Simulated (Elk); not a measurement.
**ZnSe (Stilleite) under changes of volume**

One of the cells (22.757 Å³/atom); the others are scaled copies at fixed shape and fractional positions:

```
Se Zn
1.0
     0.00000    2.83380    2.83380
     2.83380    0.00000    2.83380
     2.83380    2.83380    0.00000
Se Zn
1 1
Direct
  0.75000 0.75000 0.75000
  0.00000 0.00000 0.00000
```

| Item | Value |
| --- | --- |
| Program | Elk 11.2.3 (patched build) |
| Functional | RPBE |
| Potentials or basis | APW+lo converged |
| rgkmax | 10 |
| k mesh | 8 × 8 × 8 |
| Occupations | fermi-dirac, width 0.05 eV |
| Spin | no spin polarisation |

```csv
volume (Å³/atom),energy over the lowest point (meV/atom),gap on the mesh (eV)
21.391,78.16,1.71
21.846,54.52,1.62
22.301,?,?
22.757,21.22,1.45
23.212,10.74,1.38
23.667,3.77,1.30
24.122,0.00,1.23
```

Q: What does the run at 22.301 Å³/atom give?

A: Energy over the lowest point 35.67 meV/atom; gap on the mesh 1.53 eV.

Worked out: A Birch-Murnaghan fit of order 3 (a polynomial in V^(-2/3)) to the other rows has its minimum at 24.50 Å³/atom, just outside them, with B0 = V·E''(V) = 50 GPa and B' = 4.5. It gives 35.71 meV/atom at 22.301 Å³/atom, against the run's 35.67. A straight line through the other rows of the gap, of slope -3.99 eV per unit of ln V (its deformation potential), gives 1.54 eV, against the run's 1.53.

Energies are extrapolated to zero smearing.

Caveats: some core charge leaks from the spheres.

Spin-orbit coupling on Se is left out.

Cost: 7 timed runs behind this (RPBE equation of state; inputs of 2 atoms) took 2.7 to 3.2 min of wall time each (median 2.9 min), on 2 threads of Arm Neoverse V1. The hosts were shared, so the times are rough.
